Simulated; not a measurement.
## Does relaxation matter for the field gradients of SiP2O7?

Start: a computed structure from the Materials Project (it need not be an observed phase), atoms as given.

```cif
data_SiP2O7
_symmetry_space_group_name_H-M 'P6_3/m'
_symmetry_Int_Tables_number 176
_cell_length_a 4.7133
_cell_length_b 4.7133
_cell_length_c 11.9971
_cell_angle_alpha 90.000
_cell_angle_beta 90.000
_cell_angle_gamma 120.000
loop_
_atom_site_label
_atom_site_type_symbol
_atom_site_symmetry_multiplicity
_atom_site_Wyckoff_symbol
_atom_site_fract_x
_atom_site_fract_y
_atom_site_fract_z
Si Si 2 b 0.0000 0.0000 0.5000
P P 4 f 0.6667 0.3333 0.3798
O7 O 12 i 0.2653 0.3303 0.5861
O11 O 2 d 0.6667 0.3333 0.2500
```

One atom of each set is listed.

All values are calculated (DFT, PBE, plane waves and PAW, scalar-relativistic, 420 eV cutoff, Γ-centred 6×6×2 k-points, Fermi–Dirac smearing 0.02 eV), not measured.

The largest force at the start is 0.67 eV/Å. Relaxing the ions at fixed cell moves them by 0.042 Å at most (atom 19, O) and 0.033 Å rms.

```
site  moved (Å)                         first shell before                          first shell after  V_zz before (10²¹ V/m²)  η before
  Si      0.000                              6 O at 1.76 Å                              6 O at 1.77 Å                     0.18      0.00
   P      0.008                         4 O at 1.51–1.56 Å                         4 O at 1.52–1.56 Å                     4.17      0.00
  O7      0.042  1 P at 1.51 Å, 1 Si at 1.76 Å, angle 140°  1 P at 1.52 Å, 1 Si at 1.77 Å, angle 138°                    12.00      0.25
 O11      0.000                  2 P at 1.56 Å, angle 180°                  2 P at 1.56 Å, angle 180°                    15.82      0.00
```

(1) What are V_zz and η after the relaxation?

## Answers

(1) 

| site | V_zz after | η after | change of V_zz |
| --- | --- | --- | --- |
| Si | 0.17 | 0.00 | -0.01 |
| P | 4.16 | 0.00 | -0.01 |
| O7 | 12.17 | 0.30 | +0.17 |
| O11 | 16.08 | 0.00 | +0.26 |

The largest change of V_zz is on O11, from 15.82 to 16.08. The whole tensor moves most on O7, by 0.73 along its most changed direction. In per cent, |V_zz| changes by 0 on P, +1 to +2 on O (all sites that start above 0.5).

After: At this cell the principal stresses reach 6 GPa in size with PBE, which can matter for small gradients.

Run times: of two timed runs behind this (inputs of 20 atoms), the shorter took 19 s of wall time and the longer 50 s, on one thread of Intel Xeon Platinum 8488C (Sapphire Rapids). Launch command: `dft run input.yaml --threads 1 --pin off --max-ram 2560MiB --backend cpu --events-out ev --progress --plain --runs-dir out`. The hosts were shared with other jobs. The program was a development build.
